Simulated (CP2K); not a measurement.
Runs of CP2K 2026.2 on Te2W. Symmetry: Pmn2_1, No. 31, orthorhombic system. The conventional cell has a = 3.496 Å, b = 6.282 Å, c = 14.070 Å, α = 90.00°, β = 90.00°, γ = 90.00°. W (site symmetry m) has 6 Te at 2.71 to 2.82 Å and 2 W at 2.86 Å as nearest neighbours. Around W (site symmetry m) lie 6 Te at 2.71 to 2.82 Å and 2 W at 2.86 Å. Te (site symmetry m) has 3 W at 2.71 to 2.72 Å as nearest neighbours. Around Te (site symmetry m) lie 3 W at 2.81 Å. Te (site symmetry m) has 3 W at 2.71 Å as nearest neighbours. Around Te (site symmetry m) lie 3 W at 2.82 Å. 

```tsv
level	cutoff radius of the dispersion sum (A)	cutoff of the non-local correlation (Ry)	gap on the mesh (eV)	pressure (GPa)	largest force (eV/Å)
PBE+D4	20	-	0.01	1.0	(b)
PBE+rVV10	-	300	0.01	3.5	(a)
PBE	-	-	0.01	4.3	0.34
PBE+D3(BJ)+ATM	20	-	0.01	1.5	0.34
PBE+D3(BJ)	20	-	0.01	1.0	0.34
```

Alike in all rows: task single point; potentials or basis POTENTIAL_UZH W GTH-PBE-q14, Te GTH-PBE-q6; DZVP-MOLOPT-PBE-GTH basis; no spin polarisation; cell as given; k mesh 6 × 4 × 2; smearing fermi-dirac 0.05 eV.

**Question.** Estimate the missing entries.

**Answer.** (a) 0.42; (b) 0.33.

Caveats: spin-orbit coupling is left out, which moves the levels of the heavy elements; the basis of atomic orbitals isn't converged, which shifts pressures, moduli and gaps; this functional lacks dispersion, which binds the layers, so the pressure and a relaxed spacing across them are unreliable (some runs).

A k mesh can miss the band edges, and the runs leave out spin-orbit coupling on Te, W.

Timing: 4 timed runs behind this (inputs of 12 atoms) took 85 s to 1.8 min of wall time each, on one thread of Arm Neoverse V2. Of these: PBE single point, 85 s; PBE+D4 single point, 86 s. Launch command: `OMP_NUM_THREADS=1 cp2k.psmp -i te2w_scf.inp -o te2w_scf.out`. Each time covers all that its run computed. The hosts were shared with other jobs.
